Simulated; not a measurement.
Level of theory: DFT PBE, scalar-relativistic, plane waves, PAW. Cutoff 420 eV, Γ-centred meshes of about 0.25 Å⁻¹ or finer for metals and 0.3 Å⁻¹ for insulators (2π included), Gaussian smearing. No spin polarisation.

A is a structure of ZnIn2Te4 on record, a cell as deposited in COD. B is the lowest cell that a search over 23 trial structures found without seeing A, relaxed at this level.

A.

Space group I-4 (No. 82). a = 6.122 Å, b = 6.122 Å, c = 12.240 Å, α = 90.00°, β = 90.00°, γ = 90.00°
```csv
atom,site,symmetry,x,y,z
Zn,2a,-4..,0.0000,0.0000,0.0000
In,2b,-4..,0.5000,0.5000,0.0000
In,2c,-4..,0.0000,0.5000,0.2500
Te,8g,1,0.2500,0.2500,0.1250
```

B.

Space group I-42m (No. 121). a = 6.308 Å, b = 6.308 Å, c = 12.442 Å, α = 90.00°, β = 90.00°, γ = 90.00°
| atom | site | symmetry | x | y | z |
| --- | --- | --- | --- | --- | --- |
| Zn | 2a | -42m | 0.0000 | 0.0000 | 0.0000 |
| In | 4d | -4.. | 0.5000 | 0.0000 | 0.2500 |
| Te | 8i | ..m | 0.7377 | 0.2623 | 0.1078 |

Problem. Relax A in the same way. Is it the structure of B, and which is lower?

Solution. The two differ. A relaxes to I-4 (No. 82), level with it within the noise (2 meV/atom apart at most); its volume changes by 7.4 % to 35.18 Å³/atom. The entry's cell lengths or inner coordinates differ somewhat from later room-temperature determinations. The search found a cell of the same bonding but not this one.

These runs have no spin–orbit coupling, which can matter for Te. Some candidate types were left out of the draw beforehand, so a known form may be missing.

Time and hardware: of two of the runs behind this (PBE cell relaxation; inputs of 7 atoms), the shorter took 93 s of wall time and the longer 3.4 min, on one thread of Intel Xeon 6975P-C (Granite Rapids). Launch command: `dft run input.yaml --threads 1 --pin off --max-ram 2560MiB --backend cpu --events-out ev --progress --plain --runs-dir out`. The hosts were shared, and the program was a development build.
